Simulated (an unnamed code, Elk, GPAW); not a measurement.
**Ti3Si: energy against volume and a worked fit**

```yaml
crystal:
  lattice:
    - [0.00000, 3.14436, 3.14436]
    - [3.14436, 0.00000, 3.14436]
    - [3.14436, 3.14436, 0.00000]
  atoms:
    - { symbol: Ti, position: [0.00000, 0.00000, 0.00000] }
    - { symbol: Ti, position: [0.25000, 0.25000, 0.25000] }
    - { symbol: Ti, position: [0.75000, 0.75000, 0.75000] }
    - { symbol: Si, position: [0.50000, 0.50000, 0.50000] }
```

The cell comes from a database or a generator and needn't be the stable form of this composition.

The cell was scaled at fixed shape and fractions and run with Elk, all-electron APW+lo, large basis; PBEsol, k mesh 7 × 7 × 7 on the cell of 4 atoms, fermi-dirac occupations of 0.05 eV, no spin polarisation, no spin-orbit coupling. Energies are those that the program minimises, any entropy of the smearing included. For a metal such a mesh isn't converged to the digits shown.

```csv
V (Å³/atom),energy over the lowest row (meV/atom)
14.6114,3.91
14.9223,0.00
15.2332,1.90
15.5441,9.08
15.8550,21.01
16.1658,?
16.4767,57.31
```

Q: Fit the third-order Birch-Murnaghan form, give V0, B0 and B′, and predict the energy left open.

A: With y = (V0/V)^(2/3), E = E0 + (9 V0 B0/16) [(y - 1)³ B′ + (y - 1)² (6 - 4y)]. Least squares through the rows shown give V0 = 14.9709 Å³/atom, E0 = -0.08 meV, B0 = 142.3 GPa (1 eV/Å³ = 160.218 GPa) and B′ = 3.94, with a largest miss of 0.02 meV. At V = 16.1658 the form with these constants gives 37.23 meV; the run gave 37.23 meV an atom. Other set-ups at this level, from all their volumes (Å³/atom, GPa): GPAW, PAW data sets generated for this functional: V0 15.044, B0 141.5; the unnamed code, all-electron LAPW, scalar-relativistic: V0 14.968, B0 141.9.

Wall time of the runs with 4 atoms in the input: PBEsol equation of state in the unnamed code, 56 s on 2 threads of Arm Neoverse V2. The times give a sense of scale. The hosts were shared, so the times are rough. The unnamed code was a development build.
